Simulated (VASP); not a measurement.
# AgI (P6_3mc) in VASP: further runs

The runs below take AgI through single point, relaxation of shape and atoms at fixed volume, with PBE.

Program: VASP 6.6.1. These are calculated values, not measurements. Logs are shortened: lines on timing, memory, paths and dates and some standing lists are left out, and cuts for length are marked.

## Step 1: The cell of the first run

Symmetry: P6_3mc, No. 186, hexagonal system. The conventional cell has a = 4.151 Å, b = 4.151 Å, c = 7.814 Å, α = 90.00°, β = 90.00°, γ = 120.00°. Ag (site symmetry 3m) has 4 I at 2.63 to 2.72 Å within 3.5 Å. Within 3.5 Å of I (site symmetry 3m) lie 4 Ag at 2.63 to 2.72 Å.

## Step 2: Single point, PBE (29.16 Å³/atom)

Input file INCAR:

```
SYSTEM = AgI
  PREC = Accurate
  ENCUT = 520
  EDIFF = 1E-6
  ISMEAR = 0
  SIGMA = 0.02
  LREAL = .FALSE.
  LASPH = .TRUE.
  NELM = 60
  ALGO = Normal
  ISIF = 2
  LWAVE = .FALSE.
  LCHARG = .FALSE.
  GGA = PE
  NBANDS = 26
```

Input file KPOINTS:

```
regular mesh
0
G
  9 9 4
  0 0 0
```

Input file POSCAR:

```
AgI
1.0
    4.1513029489      0.0000000000      0.0000000000
   -2.0756514744      3.5951338125      0.0000000000
    0.0000000000      0.0000000000      7.8143583789
Ag I
2 2
Direct
    0.6666666667      0.3333333333      0.6469750906
    0.3333333333      0.6666666667      0.1469750906
    0.6666666667      0.3333333333     -0.0169750906
    0.3333333333      0.6666666667      0.4830249094
```

Potentials or basis: VASP PAW PBE potentials, release 64 (Ag, I).

Started as:

```sh
$ cat potpaw_PBE.64/Ag/POTCAR potpaw_PBE.64/I/POTCAR > POTCAR
$ mpirun -np 1 vasp_std > vasp.out
```

OUTCAR:

```text
SYSTEM = AgI
   PREC = Accurate
   ENCUT = 520
   EDIFF = 1E-6
   ISMEAR = 0
   LREAL = .FALSE.
   LASPH = .TRUE.
   NELM = 60
   ISIF = 2
   GGA = PE

 ion  position               nearest neighbor table
   1  0.667  0.333  0.647-   3 2.63   4 2.72   4 2.72   4 2.72
   2  0.333  0.667  0.147-   4 2.63   3 2.72   3 2.72   3 2.72
   3  0.667  0.333  0.983-   1 2.63   2 2.72   2 2.72   2 2.72
   4  0.333  0.667  0.483-   2 2.63   1 2.72   1 2.72   1 2.72

  LATTYP: Found a hexagonal cell.
 ALAT       =     4.1513029489
 C/A-ratio  =     1.8823869217

  Lattice vectors:

 A1 = (   4.1513029489,   0.0000000000,   0.0000000000)
 A2 = (  -2.0756514744,   3.5951338125,   0.0000000000)
 A3 = (   0.0000000000,   0.0000000000,   7.8143583789)

Analysis of symmetry for initial positions (statically):
=====================================================================
 Subroutine PRICEL returns:
 Original cell was already a primitive cell.

 Routine SETGRP: Setting up the symmetry group for a
 hexagonal supercell.

 Subroutine GETGRP returns: Found 12 space group operations
 (whereof  6 operations were pure point group operations)
 out of a pool of 24 trial point group operations.

The static configuration has the point symmetry C_3v.
 The point group associated with its full space group is C_6v.

Analysis of symmetry for dynamics (positions and initial velocities):
=====================================================================
 Subroutine PRICEL returns:
 Original cell was already a primitive cell.

 Routine SETGRP: Setting up the symmetry group for a
 hexagonal supercell.

 Subroutine GETGRP returns: Found 12 space group operations
 (whereof  6 operations were pure point group operations)
 out of a pool of 24 trial point group operations.

The dynamic configuration has the point symmetry C_3v.
 The point group associated with its full space group is C_6v.

 Subroutine INISYM returns: Found 12 space group operations
 (whereof  6 operations are pure point group operations),
 and found     1 'primitive' translations

----------------------------------------------------------------------------------------

                                     Primitive cell
[... 90 lines left out ...]
   LNONCOLLINEAR =      F non collinear calculations
   LSORBIT =      F    spin-orbit coupling
   LASPH  =      T    aspherical Exc in radial PAW
   ENCUT  =  520.0 eV  38.22 Ry    6.18 a.u.   7.72  7.72 14.53*2*pi/ulx,y,z
   NELM   =     60;   NELMIN=  2; NELMDL= -5     # of ELM steps
   EDIFF  = 0.1E-05   stopping-criterion for ELM
   LREAL  =      F    real-space projection
   EDIFFG = 0.1E-04   stopping-criterion for IOM
   NSW    =      0    number of steps for IOM
   IBRION =     -1    ionic relax: 0-MD 1-quasi-New 2-CG
   NFREE  =      0    steps in history (QN), initial steepest desc. (CG)
   ISIF   =      2    stress and relaxation
   ISYM   =      2    0-nonsym 1-usesym 2-fastsym
   POTIM  = 0.5000    time-step for ionic-motion
   TEBEG  =    0.0;   TEEND  =   0.0 temperature during run
   PSTRESS=    0.0 pullay stress
   NELECT =      36.0000    total number of electrons
   NUPDOWN=      -1.0000    fix difference up-down
   EMIN   =  10.00;   EMAX   =-10.00  energy-range for DOS
   EFERMI =   0.00;   METHOD = LEGACY
   ISMEAR =     0;   SIGMA  =   0.02  broadening in eV -4-tet -1-fermi 0-gaus
   EFERMI_NEDOS =   21; number of points for ismear=-14 and -15
   IALGO  =     38    algorithm
   IMIX   =      4    mixing-type and parameters
     AMIX     =   0.40;   BMIX     =  1.00
     AMIX_MAG =   1.60;   BMIX_MAG =  1.00
  volume/ion in A,a.u.               =      29.16       196.76
  Fermi-wavevector in a.u.,A,eV,Ry     =   1.106398  2.090789 16.655117  1.224117
  Thomas-Fermi vector in A             =   2.242898
   LORBIT       =      0    0 simple, 1 ext, 2 COOP (PROOUT), +10 PAW based schemes
   GGA     = PE    functional components
   LHFCALC =     F    Hartree Fock is set to
   AEXX    =    0.0000 exact exchange contribution
   IVDW    =     0    specifies the selected vdW correction
   LEPSILON=     F    determine dielectric tensor
   LRPA    =     F    only Hartree local field effects (RPA)
 non-spin polarized calculation
 Gauss-broadening in eV      SIGMA  =   0.02
  energy-cutoff  :      520.00
  volume of cell :      116.63
 maximum number of plane-waves:      3191
 NGX is ok and might be reduce to    32
   NGX = 15   NGY = 15   NGZ = 29

 number of electron      35.9999996 magnetization

 Free energy of the ion-electron system (eV)
  ---------------------------------------------------
  ext. energy  EPLUGINS =         0.00000000
  ---------------------------------------------------
  free energy    TOTEN  =        -8.86783635 eV

  energy without entropy =       -8.86783635  energy(sigma->0) =       -8.86783635

 E-fermi :   5.2061     XC(G=0):  -9.2377

 val. band max:        5.0651498365   @ k =   0.0000   0.0000   0.0000
 cond. band min:       6.2201679871   @ k =   0.0000   0.0000   0.0000
 fundamental gap:      1.1550181506
 Fermi energy:         5.2061343153

 k-point     1 :       0.0000    0.0000    0.0000
  band No.  band energies     occupation
      1      -8.6637      2.00000
      2      -8.3034      2.00000
      3      -0.4590      2.00000
      4      -0.3842      2.00000
      5       0.1422      2.00000
      6       0.1422      2.00000
[... 685 lines left out ...]
     25      13.3775      0.00000
     26      13.5297      0.00000

 [... further k-points ...]

------------------------ aborting loop because EDIFF is reached ----------------------------------------

  FORCE on cell =-STRESS in cart. coord.  units (eV):
  Direction    XX          YY          ZZ          XY          YZ          ZX
  --------------------------------------------------------------------------------------
  -------------------------------------------------------------------------------------
  Total        6.5671677      6.5671677      6.5439617      0.0000000     -0.0000000      0.0000000
  in kB       90.2185574     90.2185574     89.8997569      0.0000000     -0.0000000      0.0000000
  external PRESSURE =      90.1122905 kB  Pullay stress =       0.0000000 kB

 VOLUME and BASIS-vectors are now :
 -----------------------------------------------------------------------------
  energy-cutoff  :      520.00
  volume of cell :      116.63
      direct lattice vectors                 reciprocal lattice vectors
     4.151302949  0.000000000  0.000000000     0.240888225  0.139076882  0.000000000
    -2.075651474  3.595133812  0.000000000     0.000000000  0.278153763  0.000000000
     0.000000000  0.000000000  7.814358379     0.000000000  0.000000000  0.127969560

 POSITION                                       TOTAL-FORCE (eV/Angst)
 -----------------------------------------------------------------------------------
      2.07565      1.19838      5.05570         0.000000     -0.000000      0.002030
     -0.00000      2.39676      1.14852        -0.000000      0.000000      0.002030
      2.07565      1.19838      7.68171        -0.000000     -0.000000     -0.002030
     -0.00000      2.39676      3.77453         0.000000     -0.000000     -0.002030
 -----------------------------------------------------------------------------------
    total drift:                               -0.000000      0.000000      0.000414

  FREE ENERGIE OF THE ION-ELECTRON SYSTEM (eV)
  ---------------------------------------------------
  free  energy   TOTEN  =        -8.8678363544 eV

  energy  without entropy=       -8.8678363544  energy(sigma->0) =       -8.86783635
```

OSZICAR:

```text
N       E                     dE             d eps       ncg     rms          rms(c)
DAV:   1     0.213261000508E+03    0.21326E+03   -0.16220E+04  1872   0.122E+03
DAV:   2     0.115570942536E+01   -0.21211E+03   -0.20377E+03  2118   0.250E+02
DAV:   3    -0.895649255172E+01   -0.10112E+02   -0.10053E+02  2284   0.535E+01
DAV:   4    -0.913319192053E+01   -0.17670E+00   -0.17660E+00  2398   0.695E+00
DAV:   5    -0.913458941085E+01   -0.13975E-02   -0.13975E-02  2176   0.665E-01    0.104E+01
DAV:   6    -0.887344974311E+01    0.26114E+00   -0.89535E-01  1962   0.105E+01    0.751E+00
DAV:   7    -0.886935753169E+01    0.40922E-02   -0.20194E-01  1964   0.205E+00    0.216E+00
DAV:   8    -0.886786402201E+01    0.14935E-02   -0.78936E-03  1982   0.785E-01    0.582E-01
DAV:   9    -0.886778960479E+01    0.74417E-04   -0.33471E-03  2068   0.390E-01    0.113E-01
DAV:  10    -0.886780993874E+01   -0.20334E-04   -0.19840E-04  2220   0.153E-01    0.305E-02
DAV:  11    -0.886783086604E+01   -0.20927E-04   -0.38758E-05  2040   0.355E-02    0.248E-02
DAV:  12    -0.886783495499E+01   -0.40890E-05   -0.19257E-05  2086   0.370E-02    0.120E-02
DAV:  13    -0.886783630467E+01   -0.13497E-05   -0.81827E-06  1916   0.249E-02    0.816E-03
DAV:  14    -0.886783635441E+01   -0.49736E-07   -0.76890E-07  1276   0.386E-03
   1 F= -.88678364E+01 E0= -.88678364E+01  d E =-.182875E-25
```

stdout:

```text
POSCAR found type information on POSCAR AgI
 POSCAR found :  2 types and       4 ions
 scaLAPACK will be used
 LDA part: xc-table for (Slater+PW92), standard interpolation
 POSCAR, INCAR and KPOINTS ok, starting setup
 FFT: planning ... GRIDC
 FFT: planning ... GRID_SOFT
 FFT: planning ... GRID
 WAVECAR not read
 entering main loop
```

It took 50 s on 1 thread of Intel Xeon 6975P-C (Granite Rapids), shared host; peak memory 0.29 GiB.

What came out:

* Free energy: -8.8678 eV
* Pressure: 9.0 GPa
* Band gap on the k mesh: 1.16 eV

Forces on the atoms (eV/Å):
```
Ag   0.000  0.000  0.002
Ag   0.000  0.000  0.002
I    0.000  0.000 -0.002
I    0.000  0.000 -0.002
```

Levels at points of the mesh, in eV from the valence-band top:
| k point | band 15 | band 16 | band 17 | band 18 | band 19 | band 20 | band 21 | band 22 |
| --- | --- | --- | --- | --- | --- | --- | --- | --- |
| (0.00, 0.00, 0.00) | -0.95 | -0.53 | 0.00 | 0.00 | 1.16 | 3.53 | 4.98 | 6.19 |
| (0.00, 0.00, 0.50) | -0.49 | -0.49 | -0.49 | -0.49 | 3.03 | 3.03 | 5.50 | 5.50 |

Caveat: the cell stands under pressure; spin-orbit coupling is left out, which moves the levels of the heavy elements. A k mesh can miss the band edges.

## Step 3: Single point, PBE

This run uses another cell than the first one, of 33.27 Å³/atom.

Input file INCAR:

```
  ALGO = Normal
  EDIFF = 1E-6
  ENCUT = 520
  GGA = PE
  ISIF = 2
  ISMEAR = 0
  LASPH = T
  LCHARG = T
  LELF = T
  LREAL = F
  LVHAR = T
  LWAVE = F
  NBANDS = 26
  NELM = 60
  PREC = Accurate
  SIGMA = 0.01
```

Input file KPOINTS:

```
k-points
0
Gamma
  9 9 4
```

Input file POSCAR:

```
AgI
1.0
    4.5372170341      0.0000000000      0.0000000000
   -2.2686085171      3.9293452140      0.0000000000
    0.0000000000      0.0000000000      7.4651043269
Ag I
2 2
Direct
    0.6666666667      0.3333333333      0.6285880435
    0.3333333333      0.6666666667      0.1285880435
    0.6666666667      0.3333333333      0.0014119565
    0.3333333333      0.6666666667      0.5014119565
```

Potentials or basis: VASP PAW PBE potentials, release 64 (Ag, I).

Started as:

```sh
$ cat potpaw_PBE.64/Ag/POTCAR potpaw_PBE.64/I/POTCAR > POTCAR
$ mpirun -np 1 vasp_std > vasp.out
```

Wall time 61 s (1 thread of Intel Xeon 6975P-C (Granite Rapids), shared host); peak memory 0.31 GiB.

The run converged. Its results:

```
Free energy            : -9.4785 eV
Pressure               : 2.9 GPa
Band gap on the k mesh : 1.37 eV
```

Levels at points of the mesh, in eV from the valence-band top:
| k point | band 16 | band 17 | band 18 | band 19 | band 20 | band 21 |
| --- | --- | --- | --- | --- | --- | --- |
| (0.00, 0.00, 0.00) | -0.07 | 0.00 | 0.00 | 1.37 | 2.66 | 5.72 |
| (0.00, 0.00, 0.50) | -0.39 | -0.39 | -0.39 | 2.68 | 2.68 | 5.62 |

Caveat: spin-orbit coupling is left out, which moves the levels of the heavy elements.

## Step 4: Single point, PBE (36.36 Å³/atom)

This run uses another cell than the first one, of 36.36 Å³/atom.

Input file INCAR:

```
SYSTEM = AgI
PREC     = Accurate       ! precision mode
ENCUT    = 520            ! plane-wave cutoff, eV
EDIFF    = 1E-6           ! SCF threshold, eV
ISMEAR   = 0              ! smearing method
SIGMA    = 0.02           ! smearing width, eV
LREAL    = .False.        ! projectors in reciprocal space
LASPH    = .True.         ! aspherical terms in the spheres
NELM     = 60             ! most SCF steps
ALGO     = Normal         ! electronic algorithm
ISIF     = 2              ! what is computed and relaxed
LWAVE    = .False.        ! write WAVECAR
LCHARG   = .True.         ! write CHGCAR
GGA      = PE             ! functional
LELF     = .True.         ! ELF
LVHAR    = .True.       
NBANDS   = 26             ! bands
```

Input file KPOINTS:

```
regular mesh
0
Gamma
  9 9 4
  0 0 0
```

Input file POSCAR:

```
AgI
1.0
    4.6825965775      0.0000000000      0.0000000000
   -2.3412982888      4.0552475918      0.0000000000
    0.0000000000      0.0000000000      7.6590628533
Ag I
2 2
Direct
    0.6666666667      0.3333333333      0.6275745738
    0.3333333333      0.6666666667      0.1275745738
    0.6666666667      0.3333333333      0.0024254262
    0.3333333333      0.6666666667      0.5024254262
```

Started as:

```sh
$ cat potpaw_PBE.64/Ag/POTCAR potpaw_PBE.64/I/POTCAR > POTCAR
$ mpirun -np 1 vasp_std > vasp.out
```

Wall time 78 s (1 thread of Intel Xeon 6975P-C (Granite Rapids), shared host); peak memory 0.33 GiB.

Results (log left out):

| Item | Value |
| --- | --- |
| Free energy | -9.5811 eV |
| Pressure | 0.0 GPa |
| Band gap on the k mesh | 1.37 eV |

Levels at points of the mesh, in eV from the valence-band top:
```csv
k point,band 16,band 17,band 18,band 19,band 20,band 21
"(0.00, 0.00, 0.00)",-0.06,0.00,0.00,1.37,2.67,5.84
"(0.00, 0.00, 0.50)",-0.33,-0.33,-0.33,2.64,2.64,5.65
```

Caveat: spin-orbit coupling is left out, which moves the levels of the heavy elements.

[end of part 1 of 2]
